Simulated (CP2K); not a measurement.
Crystal: NiO.

```
CELL_PARAMETERS angstrom
2.95756 0.00000 0.00000
1.47878 2.56132 0.00000
1.47878 0.85377 2.41484
ATOMIC_POSITIONS crystal
Ni 0.00000 0.00000 0.00000
O 0.50000 0.50000 0.50000
```

Base run:

- Program: CP2K 2026.2
- Functional: PBE
- Potentials or basis: GTH_POTENTIALS Ni GTH-PBE-q18; POTENTIAL_UZH O GTH-PBE-q6; TZVP-MOLOPT-SR-GTH, TZVP-MOLOPT-PBE-GTH basis
- Density cutoff: 13606 eV
- k mesh: 11 × 11 × 11
- Occupations: fermi-dirac, width 0.05 eV
- Spin: collinear spin, ferromagnetic start
- Starting moments: [2.0, 0.0] μB

Its results: pressure 7.3 GPa; site moments Ni +1.63; O +0.30 μB.

Problem. The run is repeated on the same cell with these changes: functional from PBE to HLE16. What comes out?

Solution. Pressure -24.1 GPa; site moments Ni +1.53; O +0.47 μB.

Caveats: the basis of atomic orbitals isn't converged, which shifts pressures, moduli and gaps; a cell with one magnetic atom can't hold antiferromagnetic order, which such compounds often take; the potentials were made for a functional far from this one (some runs); the potentials were made for another functional, which shifts forces and pressure (some runs).

Timing: of two timed runs behind this (inputs of 2 atoms), the shorter took 3.6 min of wall time and the longer 9.4 min, on one thread of Arm Neoverse V2. Launch command: `OMP_NUM_THREADS=1 cp2k.psmp -i nio_charges.inp -o nio_charges.out`. The hosts were shared with other jobs, which can slow a run.
